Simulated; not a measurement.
Pressure against volume: InRh

```xyz
2
Lattice="3.1960 0.0000 0.0000 0.0000 3.1960 0.0000 0.0000 0.0000 3.1960" Properties=species:S:1:pos:R:3 pbc="T T T"
In    1.5980    1.5980    1.5980
Rh    0.0000    0.0000    0.0000
```

The geometry is COD entry 1539275, unchecked; take it as a test cell.

No spin–orbit coupling, which matters for the heavy atoms here.

All numbers are computed: DFT, PBE, all-electron LAPW, scalar-relativistic; DFT, PBE, PAW with the program's default frozen-core files, scalar-relativistic.

For LAPW: a Γ-centred 10×10×10 k mesh, Fermi–Dirac smearing of 0.03 eV, basis error target 1 meV/atom, no spin polarisation. PAW takes a cutoff of 420 eV at this cell. The runs share mesh, smearing and spin set-up. Plane-wave (PAW) pressures include the program's estimate of the Pulay term.

The cell above is scaled evenly, with fractional coordinates and shape held.

(1) Estimate the equilibrium volume and bulk modulus that all-electron LAPW gives for this fixed shape.

## Answers

(1) V0 = 16.97 Å³/atom, B0 = 150 GPa, B0′ = 5.1, from a third-order Birch–Murnaghan fit to these pressures:
```tsv
V/V(cell)	V (Å³/atom)	P, LAPW (GPa)	P, PAW (GPa)	free energy over the lowest listed, PAW (meV/atom)
0.9405	15.351	19.38	19.40	85.4
0.9800	15.996	10.27	10.28	26.4
1.0000	16.323	6.40	6.41	9.5
1.0200	16.649	2.96	2.96	0.0
1.0600	17.302	-2.81	-2.81	0.2
```

Cost: 10 timed runs behind this (inputs of 2 atoms) took 6.4 to 41 s of wall time each (median 24 s), on one thread (processor not recorded). The program was a development build.
